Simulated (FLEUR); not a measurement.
# ZnS (F-43m) in FLEUR: a series of runs

The runs below take ZnS through equation of state, with LDA.

Program: FLEUR MaX-R8.1 (later development tree). These are calculated values, not measurements. Logs are shortened: lines on timing, memory, paths and dates and some standing lists are left out, and cuts for length are marked.

### 1 The crystal as given

The structure is cubic, space group F-43m (No. 216). Conventional cell: a = 5.404 Å, b = 5.404 Å, c = 5.404 Å, α = 90.00°, β = 90.00°, γ = 90.00°. Around Zn (site symmetry -43m) lie 4 S at 2.34 Å. Around S (site symmetry -43m) lie 4 Zn at 2.34 Å.

### 2 Equation of state, LDA, 18.54 Å³/atom (volume scaled by 0.94)

inp.xml reads:

```xml
<?xml version="1.0" encoding="UTF-8" standalone="no"?>
<fleurInput fleurInputVersion="0.39">
   <comment>
      ZnS                                                                                                 
   </comment>
   <calculationSetup>
      <cutoffs Kmax="5.27" Gmax="16.3" GmaxXC="16.3" numbands="0"/>
      <scfLoop itmax="60" minDistance="0.00001" maxIterBroyd="15" imix="Anderson" alpha="0.05" precondParam="0.0" spinf="2.0" sdNocoIR="T"/>
      <coreElectrons ctail="T" frcor="F" kcrel="0" coretail_lmax="0"/>
      <xcFunctional name="vwn" relativisticCorrections="F"/>
      <magnetism jspins="1"/>
      <soc l_soc="F" theta="0.0" phi="0.0" spav="F"/>
      <expertModes spex="0" secvar="F"/>
      <geometryOptimization l_f="F" forcealpha="1.0" forcemix="BFGS" epsdisp="0.00001" epsforce="0.00001"/>
      <ldaU l_linMix="F" mixParam="0.05" spinf="1.0"/>
   </calculationSetup>
   <cell>
      <bzIntegration valenceElectrons="26.0" mode="hist" fermiSmearingEnergy="0.00183747">
         <kPointListSelection listName="default-1"/>
         <!-- k-points included here -->
         <xi:include xmlns:xi="http://www.w3.org/2001/XInclude" href="kpts.xml"> </xi:include>
      </bzIntegration>
      <!-- symmetry operations included here -->
      <xi:include xmlns:xi="http://www.w3.org/2001/XInclude" href="sym.xml"> </xi:include>
      <bulkLattice scale="0.9795861087">
         <bravaisMatrix>
            <row-1>    0.0000000000000000     5.1060399886691998     5.1060399886691998</row-1>
            <row-2>    5.1060399886691998     0.0000000000000000     5.1060399886691998</row-2>
            <row-3>    5.1060399886691998     5.1060399886691998     0.0000000000000000</row-3>
         </bravaisMatrix>
      </bulkLattice>
   </cell>
   <atomSpecies>
      <species name="Zinc (Zn)" element="Zn" atomicNumber="30">
         <mtSphere radius="2.11" gridPoints="721" logIncrement="0.017"/>
         <atomicCutoffs lmax="9" lnonsphr="9"/>
         <electronConfig flipSpins="F">
            <coreConfig>(1s1/2) (2s1/2) (2p1/2) (2p3/2)</coreConfig>
            <valenceConfig>(3s1/2) (3p1/2) (3p3/2) (4s1/2) (3d3/2) (3d5/2)</valenceConfig>
         </electronConfig>
         <energyParameters s="4" p="4" d="3" f="4"/>
         <lo type="SCLO" l="0" n="3" eDeriv="0"/>
         <lo type="SCLO" l="1" n="3" eDeriv="0"/>
         <lo type="SCLO" l="1" n="3" eDeriv="1"/>
         <lo type="HELO" l="2" n="4" eDeriv="0"/>
         <lo type="HELO" l="2" n="4" eDeriv="1"/>
         <lo type="SCLO" l="3" n="4" eDeriv="2"/>
      </species>
      <species name="Sulfur (S)" element="S" atomicNumber="16">
         <mtSphere radius="1.86" gridPoints="635" logIncrement="0.018"/>
         <atomicCutoffs lmax="8" lnonsphr="8"/>
         <electronConfig flipSpins="F">
            <coreConfig>(1s1/2) (2s1/2) (2p1/2) (2p3/2)</coreConfig>
            <valenceConfig>(3s1/2) (3p1/2) (3p3/2)</valenceConfig>
            <stateOccupation state="(3p1/2)" spinUp="0.666667" spinDown="0.666667"/>
            <stateOccupation state="(3p3/2)" spinUp="1.333333" spinDown="1.333333"/>
         </electronConfig>
         <energyParameters s="3" p="3" d="3" f="4"/>
         <lo type="SCLO" l="0" n="3" eDeriv="2"/>
         <lo type="SCLO" l="1" n="3" eDeriv="2"/>
         <lo type="SCLO" l="2" n="3" eDeriv="2"/>
         <lo type="SCLO" l="3" n="4" eDeriv="2"/>
      </species>
   </atomSpecies>
   <atomGroups>
      <atomGroup species="Zinc (Zn)">
         <relPos label="                   1">-1.000/4.000 -1.000/4.000 -1.000/4.000</relPos>
         <force calculate="T" relaxXYZ="TTT"/>
      </atomGroup>
      <atomGroup species="Sulfur (S)">
         <relPos label="                   2">.0000000000 .0000000000 .0000000000</relPos>
         <force calculate="T" relaxXYZ="TTT"/>
      </atomGroup>
   </atomGroups>
   <output dos="F" band="F" slice="F">
      <checks vchk="F" cdinf="F"/>
      <bandDOS minEnergy="-.5*Htr" maxEnergy="0.5*Htr" sigma="0.015" storeEVData="T"/>
      <vacuumDOS vacdos="F" integ="F" star="F" nstars="0" locx1="0.0" locy1="0.0" locx2="0.0" locy2="0.0" nstm="0" tworkf="0.0"/>
      <unfoldingBand unfoldBand="F" supercellX="1" supercellY="1" supercellZ="1"/>
      <plotting iplot="0" polar="F">
         <plot TwoD="T" vec1="  1.0  0.0  0.0" vec2="  0.0  1.0  0.0" vec3="  0.0  0.0  1.0" zero="  0.0  0.0  0.0" file="plot"/>
      </plotting>
      <chargeDensitySlicing numkpt="0" minEigenval="0.0" maxEigenval="0.0" nnne="0" pallst="F"/>
      <specialOutput eonly="F"/>
      <moessbauerParams electricFieldGradient="T" isomerShift="T" coreHyperfine="T" valenceHyperfine="T"/>
      <magneticCircularDichroism mcd="F" energyLo="-10.0" energyUp="0.0"/>
   </output>
  <!-- We include the file relax.xml here to enable relaxations (see documentation) -->
  <xi:include xmlns:xi="http://www.w3.org/2001/XInclude" href="relax.xml"> <xi:fallback/> </xi:include>
</fleurInput>
```

Potentials or basis: all-electron, FLAPW.

The run is started by

```console
$ inpgen -f crystal.txt -profile fastHighL
$ # inp.xml edited to the form shown
$ fleur_MPI
```

Output:

```text
Welcome to FLEUR        (www.flapw.de)
      MaX-Release 8.1          (www.max-centre.eu)

 ========== k-point set info ==========
 Selected k-point list: default-1
 k-point list type: mesh
 9 x 9 x 9
 Number of k points: 35

 ------------Calculation Setup---------------------------
 Number of MPI-tasks      :            1
 Number of PE/node        :            1
 Number of OMP-threads    :            1
 Most efficient MPI parallelization for:
           1           5           7          35
 Additional eigenvalue parallelization possible
 Number of basis functions:          712
 Approximate size of matrices (H+S) per k-point:         0.015 GB
 --------------------------------------------------------
 Iteration:     1   Distance:       9.82184629 me/bohr^3
 Iteration:     2   Distance:       8.47314622 me/bohr^3
 Iteration:     3   Distance:       4.98865666 me/bohr^3
 Iteration:     4   Distance:       2.63490012 me/bohr^3
 Iteration:     5   Distance:       2.29182864 me/bohr^3
 Iteration:     6   Distance:       0.43444703 me/bohr^3
 Iteration:     7   Distance:       0.39718048 me/bohr^3
 Iteration:     8   Distance:       0.03032530 me/bohr^3
 Iteration:     9   Distance:       0.02284026 me/bohr^3
 Iteration:    10   Distance:       0.00202624 me/bohr^3
 Iteration:    11   Distance:       0.00036848 me/bohr^3
 Iteration:    12   Distance:       0.00018027 me/bohr^3
 Iteration:    13   Distance:       0.00006703 me/bohr^3
 Iteration:    14   Distance:       0.00003439 me/bohr^3
 Iteration:    15   Distance:       0.00000262 me/bohr^3

 ********************************************************************
 Run finished successfully
 Stop message:
   all done
 ********************************************************************
```

out.xml (last iteration):

```text
<iteration numberForCurrentRun="   15" overallNumber="   15">
         <energyParameters units="Htr">
            <atomicEP atomType="1" spin="1" branch="4s" branchLowest="-4.38" branchHighest="1.67" value="-0.0100202830"/>
            <atomicEP atomType="1" spin="1" branch="4p" branchLowest="-2.71" branchHighest="2.35" value="0.1503006787"/>
            <atomicEP atomType="1" spin="1" branch="3d" branchLowest="-9.99" branchHighest="0.05" value="-0.0429298668"/>
            <atomicEP atomType="1" spin="1" branch="4f" branchLowest="-9.99" branchHighest="3.99" value="0.4824158228"/>
            <loAtomicEP atomType="1" spin="1" branch="3s" branchLowest="-42.13" branchHighest="-4.38" value="-4.3836785341"/>
            <loAtomicEP atomType="1" spin="1" branch="3p" branchLowest="-36.52" branchHighest="-2.71" value="-2.7178003779"/>
            <loAtomicEP atomType="1" spin="1" branch="3p" branchLowest="-36.52" branchHighest="-2.71" value="-2.7178003779"/>
            <heloAtomicEP atomType="1" spin="1" branch="4d" branchLowest="2.59" branchHighest="2.59" value="2.5870020384"/>
            <heloAtomicEP atomType="1" spin="1" branch="4d" branchLowest="2.59" branchHighest="2.59" value="2.5870020384"/>
            <loAtomicEP atomType="1" spin="1" branch="4f" branchLowest="-9.99" branchHighest="3.99" value="0.4824191449"/>
            <atomicEP atomType="2" spin="1" branch="3s" branchLowest="-7.30" branchHighest="0.95" value="-0.3584769227"/>
            <atomicEP atomType="2" spin="1" branch="3p" branchLowest="-5.31" branchHighest="1.53" value="-0.0963060724"/>
            <atomicEP atomType="2" spin="1" branch="3d" branchLowest="-9.99" branchHighest="2.12" value="0.1291098860"/>
            <atomicEP atomType="2" spin="1" branch="4f" branchLowest="-9.99" branchHighest="5.13" value="0.2959616478"/>
            <loAtomicEP atomType="2" spin="1" branch="3s" branchLowest="-7.30" branchHighest="0.95" value="-0.3584769227"/>
            <loAtomicEP atomType="2" spin="1" branch="3p" branchLowest="-5.31" branchHighest="1.53" value="-0.0966916229"/>
            <loAtomicEP atomType="2" spin="1" branch="3d" branchLowest="-9.99" branchHighest="2.12" value="0.1291094838"/>
            <loAtomicEP atomType="2" spin="1" branch="4f" branchLowest="-9.99" branchHighest="5.13" value="0.2959645730"/>
         </energyParameters>
         <eigenvalues>
            <eigenvaluesAt spin="1" ikpt="1" k_x="0.00000000" k_y="0.00000000" k_z="0.00000000">
                      -4.3836718646       -2.7164196168       -2.7164196168       -2.7164196168       -0.3146826519
                      -0.0638719178       -0.0638719178       -0.0638719178       -0.0433876369       -0.0433876369
                       0.1842326891        0.1842326891        0.1842326891        0.2627906973        0.4111009402
                       0.4111009402        0.4111009402        0.6123017039        0.6123017039        0.6206660295
                       0.7172150742
            </eigenvaluesAt>
            <eigenvaluesAt spin="1" ikpt="2" k_x="0.00000000" k_y="0.00000000" k_z="0.11111111">
                      -4.3836718294       -2.7164207865       -2.7164198511       -2.7164198511       -0.3108154118
                      -0.0640184796       -0.0631775403       -0.0631775403       -0.0434571064       -0.0434571064
                       0.1472306197        0.1792735927        0.1792735927        0.2895587050        0.4085101142
                       0.4193453910        0.4193453910        0.5925471248        0.5925471248        0.6460146113
                       0.6957514733
            </eigenvaluesAt>
            <eigenvaluesAt spin="1" ikpt="3" k_x="0.00000000" k_y="0.00000000" k_z="0.22222222">
                      -4.3836717388       -2.7164237882       -2.7164203549       -2.7164203549       -0.3003079019
                      -0.0633448845       -0.0615507273       -0.0615507273       -0.0434213372       -0.0434213372
                       0.0869702535        0.1679023418        0.1679023418        0.3100448941        0.4270785069
                       0.4336064942        0.4336064942        0.5791932928        0.5791932928        0.6345294557
                       0.7495402374
            </eigenvaluesAt>
            <eigenvaluesAt spin="1" ikpt="4" k_x="0.00000000" k_y="0.00000000" k_z="0.33333333">
                      -4.3836716367       -2.7164271508       -2.7164209768       -2.7164209768       -0.2868008761
                      -0.0600306473       -0.0600306473       -0.0585879772       -0.0429012859       -0.0429012859
                       0.0298883234        0.1564335845        0.1564335845        0.3076814632        0.4361544179
                       0.4361544179        0.4722181084        0.6052823405        0.6052823405        0.6155241418
                       0.8258936284
            </eigenvaluesAt>
         </eigenvalues>
         <bandgap value="2.1376723059" units="eV"/>
         <sumValenceSingleParticleEnergies value="-25.6057432212" units="Htr"/>
         <FermiEnergy value="0.1842326891" units="Htr"/>
         <valenceDensity>
            <mtCharges spin="1">
               <mtCharge atomType="1" total="18.4301514" s="2.4218427" p="6.3617077" d="9.6304152" f="0.0128870"/>
               <mtCharge atomType="2" total="3.4582251" s="1.2165340" p="2.2050972" d="0.0327549" f="0.0030075"/>
            </mtCharges>
            <spinDependentCharge spin="1" total="26.0000000" interstitial="4.1116234" mtSpheres="21.8883766"/>
            <totalCharge value="26.0000000000"/>
         </valenceDensity>
         <coreStates atomType="     1" atomicNumber=" 30" spin="1" kinEnergy="   1573.2932555851" eigValSum="  -1001.3268265698" lostElectrons=" 0.000000">
            <state n="1" l="0" j="0.5" energy="-348.9526199624" weight="1.0000000000"/>
            <state n="2" l="0" j="0.5" energy="-42.1327931737" weight="1.0000000000"/>
            <state n="2" l="1" j="0.5" energy="-37.1095943545" weight="1.0000000000"/>
            <state n="2" l="1" j="1.5" energy="-36.2342028972" weight="2.0000000000"/>
         </coreStates>
         <coreStates atomType="     2" atomicNumber=" 16" spin="1" kinEnergy="    385.7605186098" eigValSum="   -221.7487051542" lostElectrons=" 0.000683">
            <state n="1" l="0" j="0.5" energy="-87.6397611625" weight="1.0000000000"/>
            <state n="2" l="0" j="0.5" energy="-7.3053719216" weight="1.0000000000"/>
            <state n="2" l="1" j="0.5" energy="-5.3405792684" weight="1.0000000000"/>
            <state n="2" l="1" j="1.5" energy="-5.2943201123" weight="2.0000000000"/>
         </coreStates>
         <allElectronCharges>
            <spinDependentCharge spin="1" total="46.0000000" interstitial="4.1123034" mtSpheres="41.8876966"/>
            <totalCharge value="45.9999999971"/>
         </allElectronCharges>
         <moessbauerParams unitsHFF="kG" unitsIS="e/bohr^3" unitsEFG="Htr/bohr^2">
            <coreIsomerShift atomType="1" isTotal="24743.00602">
               <shell n="1" l="0" isomerShift="22509.85901"/>
               <shell n="2" l="0" isomerShift="2216.29683"/>
               <shell n="2" l="1" isomerShift="16.85019"/>
            </coreIsomerShift>
            <coreIsomerShift atomType="2" isTotal="2907.52428">
               <shell n="1" l="0" isomerShift="2701.27710"/>
               <shell n="2" l="0" isomerShift="205.88814"/>
               <shell n="2" l="1" isomerShift="0.35904"/>
            </coreIsomerShift>
            <isomerShift atomType="1" nucleusRadius="0.0000952" averageDensity="25084.64802"/>
            <isomerShift atomType="2" nucleusRadius="0.0000750" averageDensity="2926.32733"/>
            <electricFieldGradient atomType="1" VXX="0.00000" VYY="0.00000" VZZ="0.00000" asymParam="0.00000">
            </electricFieldGradient>
            <electricFieldGradient atomType="2" VXX="0.00000" VYY="0.00000" VZZ="0.00000" asymParam="0.00000">
            </electricFieldGradient>
         </moessbauerParams>
         <totalEnergy                                    value="    -2191.5293284292" units="Htr">
            <sumOfEigenvalues                            value="    -1248.6812749452">
               <coreElectrons value="-1223.0755317240"/>
               <valenceElectrons value="-25.6057432212"/>
            </sumOfEigenvalues>
            <densityCoulombPotentialIntegral value="-3350.1456809988"/>
            <densityEffectivePotentialIntegral value="-3473.7983185149"/>
            <chargeDenXCDenIntegral value="-93.4263814605"/>
            <FockExchangeEnergyValence value="0.0000000000"/>
            <FockExchangeEnergyCore value="0.0000000000"/>
            <atomTypeDependentContributions atomType="1">
               <electronNucleiInteractionDifferentMTs value="2156.4221619496"/>
               <MadelungTerm value="-13.1882038680"/>
            </atomTypeDependentContributions>
            <atomTypeDependentContributions atomType="2">
               <electronNucleiInteractionDifferentMTs value="467.4612908619"/>
               <MadelungTerm value="-11.0754933595"/>
            </atomTypeDependentContributions>
            <tkbTimesEntropy value="0.0000000000"/>
            <freeEnergy value="-2191.5293284292"/>
            <extrapolationTo0K value="-2191.5293284292"/>
         </totalEnergy>
         <densityConvergence units="me/bohr^3">
            <chargeDensity spin="1" distance="0.0000026180"/>
         </densityConvergence>
      </iteration>
```

It took 2.8 min on 1 thread of Arm Neoverse V2, shared host; peak memory 0.07 GiB.

What came out:

- Free energy: -59634.5510 eV
- Band gap on the k mesh: 2.14 eV, direct
- Valence electrons inside the program's atomic spheres: Zn 18.43; S 3.46 (radii Zn 2.11, S 1.86 bohr)

### 3 Equation of state, LDA, 18.94 Å³/atom (volume scaled by 0.96)

inp.xml: that of step 2 with these lines changed.

```diff
@@ -24,3 +24,3 @@
       <xi:include xmlns:xi="http://www.w3.org/2001/XInclude" href="sym.xml"> </xi:include>
-      <bulkLattice scale="0.9795861087">
+      <bulkLattice scale="0.9864848297">
          <bravaisMatrix>
```

Potentials or basis: all-electron, FLAPW.

The run is started by

```console
$ inpgen -f crystal.txt -profile fastHighL
$ # inp.xml edited to the form shown
$ fleur_MPI
```

Run time: 2.8 min. Hardware: 1 thread of Arm Neoverse V2, shared host; peak memory 0.07 GiB.

The run converged. Its results:

```
Free energy                                           : -59634.5471 eV
Band gap on the k mesh                                : 2.04 eV, direct
Valence electrons inside the program's atomic spheres : Zn 18.41; S 3.45 (radii Zn 2.11, S 1.86 bohr)
```

### 4 Equation of state, LDA, 19.73 Å³/atom

inp.xml: that of step 3 with these lines changed.

```diff
@@ -24,3 +24,3 @@
       <xi:include xmlns:xi="http://www.w3.org/2001/XInclude" href="sym.xml"> </xi:include>
-      <bulkLattice scale="0.9864848297">
+      <bulkLattice scale="1.0000000000">
          <bravaisMatrix>
```

The run is started by

```console
$ inpgen -f crystal.txt -profile fastHighL
$ # inp.xml edited to the form shown
$ fleur_MPI
```

It took 3 min on 1 thread of Arm Neoverse V2, shared host; peak memory 0.08 GiB.

The run converged. Its results:

```yaml
Free_energy: -59634.5159 eV
Band_gap_on_the_k_mesh: 1.86 eV, direct
Valence_electrons_inside_the_program's_atomic_spheres: Zn 18.38; S 3.43 (radii Zn 2.11, S 1.86 bohr)
```

### 5 Equation of state, LDA, 20.52 Å³/atom (volume scaled by 1.04)

inp.xml: that of step 4 with these lines changed.

```diff
@@ -24,3 +24,3 @@
       <xi:include xmlns:xi="http://www.w3.org/2001/XInclude" href="sym.xml"> </xi:include>
-      <bulkLattice scale="1.0000000000">
+      <bulkLattice scale="1.0131594038">
          <bravaisMatrix>
```

The run is started by

```console
$ inpgen -f crystal.txt -profile fastHighL
$ # inp.xml edited to the form shown
$ fleur_MPI
```

Run time: 3.2 min. Hardware: 1 thread of Arm Neoverse V2, shared host; peak memory 0.08 GiB.

The run converged. Its results:

```
Free energy                                           : -59634.4587 eV
Band gap on the k mesh                                : 1.69 eV, direct
Valence electrons inside the program's atomic spheres : Zn 18.35; S 3.41 (radii Zn 2.11, S 1.86 bohr)
```

### 6 Equation of state, LDA, 20.91 Å³/atom (volume scaled by 1.06)

inp.xml: that of step 5 with these lines changed.

```diff
@@ -24,3 +24,3 @@
       <xi:include xmlns:xi="http://www.w3.org/2001/XInclude" href="sym.xml"> </xi:include>
-      <bulkLattice scale="1.0131594038">
+      <bulkLattice scale="1.0196128224">
          <bravaisMatrix>
```

Potentials or basis: all-electron, FLAPW.

The run is started by

```console
$ inpgen -f crystal.txt -profile fastHighL
$ # inp.xml edited to the form shown
$ fleur_MPI
```

It took 3.3 min on 1 thread of Arm Neoverse V2, shared host; peak memory 0.08 GiB.

Results (log left out):

* Free energy: -59634.4221 eV
* Band gap on the k mesh: 1.61 eV, direct
* Valence electrons inside the program's atomic spheres: Zn 18.33; S 3.40 (radii Zn 2.11, S 1.86 bohr)

### 7 Equation of state, LDA

This step only gathers the single runs of the series.

What came out:

```yaml
Equilibrium_volume: "18.57 Å³/atom (rough: see the caveat)"
Bulk_modulus: 87 GPa (rough)
```

Energy against volume, from the lowest point:
```tsv
volume (Å³/atom)	energy (meV/atom)
18.543	0.00
18.938	1.94
19.727	17.57
20.516	46.16
20.910	64.44
```

Caveat: the minimum lies near or beyond the end of the volumes run.
